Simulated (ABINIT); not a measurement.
Write the native input for ABINIT 10.8.3 (patched build) that does the following.

| Item | Value |
| --- | --- |
| Task | equation of state |
| Functional | revPBE |
| Dispersion | D3(BJ) |
| Potentials or basis | JTH PAW PBE v2.0 |
| Cutoff | 599 eV |
| k mesh | 8 × 8 × 8 |
| Occupations | fermi-dirac, width 0.05 eV |
| Spin | no spin polarisation |
| Fine-grid cutoff | 1197.3 eV |
| Exchange and correlation inside the PAW spheres | full angular mesh (pawxcdev 0, this build's default; the released program takes 1) |

The system is InTe.

```
CELL_PARAMETERS angstrom
0.00000 3.08000 3.08000
3.08000 0.00000 3.08000
3.08000 3.08000 0.00000
ATOMIC_POSITIONS crystal
Te 0.50000 0.50000 0.50000
In 0.00000 0.00000 0.00000
```

One way to write it, as run:

run.abi

```
# Datasets: one volume each
ndtset 7
getwfk -1
scalecart1 3*0.9795861087
scalecart2 3*0.9864848297
scalecart3 3*0.9932883884
scalecart4 3*1.0000000000
scalecart5 3*1.0066227096
scalecart6 3*1.0131594038
scalecart7 3*1.0196128224

# Pseudopotentials
pp_dirpath "./"
pseudos "Te.GGA_PBE-JTH.xml, In.GGA_PBE-JTH.xml"

# Structure
acell 8.231227049 8.231227049 8.231227049
rprim
     0.0000000000     0.7071067812     0.7071067812
     0.7071067812     0.0000000000     0.7071067812
     0.7071067812     0.7071067812     0.0000000000
ntypat 2
znucl 52 49
natom 2
typat 1 2
xred
     0.5000000000     0.5000000000     0.5000000000
     0.0000000000     0.0000000000     0.0000000000

# Plane-wave basis
ecut 22.0
pawecutdg 44.0

# k points
kptopt 1
ngkpt 8 8 8
nshiftk 1
shiftk 0.0 0.0 0.0

# Exchange and correlation
ixc 14
vdw_xc 7

# Bands and occupations
nband 14
occopt 3
tsmear 0.00183747

# SCF cycle
nstep 100
tolvrs 1.0e-9

# Output
iomode 3
prtwf 1
prtden 0
prteig 0
prtebands 0
enunit 2
```

Potentials or basis: JTH PAW PBE v2.0.

Launch:

```console
$ abinit run.abi > log 2>&1
```

Results of the run:

The equilibrium volume is 29.19 Å³/atom, the bulk modulus is 48 GPa and the pressure derivative of the bulk modulus is 5.0.

Caveat: pressures at fixed basis lie under the slope of the energies; the PAW data sets were made with another functional, which shifts forces and pressure a little.

Wall time 2.6 min on 1 thread of Arm Neoverse V1, on a shared host, peak memory 0.18 GiB.
